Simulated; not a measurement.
MgSe:

```
Se Mg
1.0
     0.00000    2.96893    2.96893
     2.96893    0.00000    2.96893
     2.96893    2.96893    0.00000
Se Mg
1 1
Direct
  0.75000 0.75000 0.75000
  0.00000 0.00000 0.00000
```

The cell comes from a database or a generator and needn't be the stable form of this composition.

Base run:

```yaml
Program: an electronic-structure code
Functional: PBE
Potentials_or_basis: all-electron PAW datasets made for the crystal
Cutoff: 160 eV (chosen from the basis error)
k_mesh: 6 × 6 × 6
Occupations: fermi-dirac, width 0.05 eV
Spin: no spin polarisation
```

Its results: band gap on the k mesh 2.66 eV, direct; pressure 1.4 GPa.

Task: The run is repeated on the same cell with these changes: functional from PBE to PBE0; cutoff from 160 eV (chosen from the basis error) to 250 eV (chosen from the basis error). What comes out?

Result: Band gap on the k mesh 4.29 eV, direct; pressure 0.3 GPa.

PBE0 gives the wider gap, since exact exchange removes part of the self-interaction.

The runs don't all hold the same shells in valence.

Wall times with 2 atoms in the input: PBE single point, 4.3 s; PBE0 single point, 2.7 min. They ran on one thread of AMD EPYC 7R43 (Zen 3). This isn't a like-for-like benchmark. The hosts were shared, so the times are rough. The program was a development build.
